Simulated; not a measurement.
**MnBr2 under changes of volume**

One of the cells (26.075 Å³/atom); the others are scaled copies at fixed shape and fractional positions:

```
CELL_PARAMETERS angstrom
3.82000 0.00000 0.00000
-1.91000 3.30822 0.00000
0.00000 0.00000 6.19000
ATOMIC_POSITIONS crystal
Br 0.66667 0.33333 0.75000
Br 0.33333 0.66667 0.25000
Mn 0.00000 0.00000 0.00000
```

| Quantity | Value |
| --- | --- |
| Program | unnamed code |
| Functional | r2SCAN |
| Potentials or basis | all-electron LAPW, scalar-relativistic |
| Cutoff | 216 eV (chosen from the basis error) |
| Basis error allowed | 0.002 eV/atom |
| k mesh | 8 × 8 × 5 |
| Occupations | fermi-dirac, width 0.05 eV |
| Spin | collinear spin, ferromagnetic start |
| Starting moments | [0.0, 0.0, 4.0] μB |

```tsv
volume (Å³/atom)	energy over the lowest point (meV/atom)	pressure (GPa)	gap on the mesh (eV)	largest force (eV/Å)
24.511	21.66	4.0	2.27	0.137
25.032	10.82	2.7	2.36	0.002
25.554	3.80	1.6	2.45	0.123
26.075	0.34	0.6	2.53	0.239
26.597	0.00	-0.3	2.60	0.346
27.118	2.46	-1.2	2.67	0.446
27.640	?	?	?	?
```

What does the run at 27.640 Å³/atom give?

Energy over the lowest point 7.46 meV/atom; pressure -1.9 GPa; gap on the mesh 2.73 eV; largest force 0.538 eV/Å.

Worked out: A Birch-Murnaghan fit of order 3 (a polynomial in V^(-2/3)) to the other rows has its minimum at 26.39 Å³/atom with B0 = V·E''(V) = 46 GPa and B' = 4.4 at fixed shape and positions, which overstates the stiffness. It gives 7.48 meV/atom at 27.640 Å³/atom, against the run's 7.46, and -dE/dV = -1.9 GPa, against -1.9. A straight line through the other rows of the gap, of slope 3.96 eV per unit of ln V, extrapolates to 2.75 eV, against the run's 2.73.

Energies are extrapolated to zero smearing.

Caveats: an odd mesh through Γ misses points on the zone boundary, where band edges often lie; the cell's inner coordinates are idealised or old, which leaves forces on the atoms. Spin-orbit coupling on Br is left out.

Cost: 7 timed runs behind this (r2SCAN single point; inputs of 3 atoms) took 19 to 21 s of wall time each (median 19 s), on 4 threads of Arm Neoverse V1. Launch command: `dft run input.yaml --threads 4 --pin off --max-ram 12288MiB --backend cpu --events-out ev --progress --plain --runs-dir out`. The hosts were shared, so the times are rough. The program was a development build.
